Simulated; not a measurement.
# Strain response of InGaAs2

These are results of DFT r2SCAN, scalar-relativistic, plane waves, PAW, not measurements. (500 eV cutoff, 8×8×6 k-mesh, Gaussian smearing of 0.01 eV, no spin polarisation)

Starting point, cell and atoms relaxed:

```yaml
crystal:
  lattice:
    - [4.15328, 0.00000, 0.00000]
    - [0.00000, 4.15328, 0.00000]
    - [0.00000, 0.00000, 5.92230]
  atoms:
    - { symbol: In, position: [0.00000, 0.00000, 0.50000] }
    - { symbol: Ga, position: [0.50000, 0.50000, 0.00000] }
    - { symbol: As, position: [0.50000, 0.00000, 0.76989] }
    - { symbol: As, position: [0.00000, 0.50000, 0.23011] }
```

Deformation: biaxial strain in the a-b plane, with the length and tilt of c and the atoms relaxed, all within the symmetry that the strain leaves. Energies are extrapolated to zero smearing. Gaps are generalised Kohn–Sham gaps over the whole zone.

```tsv
strain (%)	ΔE (meV/atom)	a (Å)	b (Å)	c (Å)	gap (eV)
-3.0	14.8	4.029	4.029	6.088	0.38
-2.0	6.4	4.070	4.070	6.034	0.36
-1.0	1.5	4.112	4.112	5.978	0.33
+0.0	0.0	4.153	4.153	5.922	0.30
+1.0	1.6	4.195	4.195	5.863	0.26
+2.0	6.0	4.236	4.236	5.805	0.21
+3.0	13.1	4.278	4.278	5.746	0.08
```

(1) What stiffness (1/V) d²E/dε² at zero strain does a cubic fit over all points give?

(2) How does the free axis c answer a small strain?

(3) How fast does the gap move with strain on either side?

Results:

(1) A cubic fit gives (1/V) d²E/dε² = 194 GPa at zero strain (twice the biaxial modulus).

(2) Between the innermost points its strain is -0.97 times the applied one.

(3) -33 meV per percent on the compressed side and -34 meV per percent on the stretched side; it is direct at -1.0 %, direct at zero and direct at +1.0 %.

Cost: 14 of the runs behind this (inputs of 4 atoms) took 36 s to 2.2 min of wall time each (median 49 s), on one thread of Intel Xeon Platinum 8375C (Ice Lake) or Intel Xeon Platinum 8488C (Sapphire Rapids). Among them: r2SCAN single point, 36 s; r2SCAN cell relaxation (6 runs), 99 s to 2.2 min each. The times give a sense of scale, and aren't a controlled comparison. The hosts were shared, and the program was a development build.
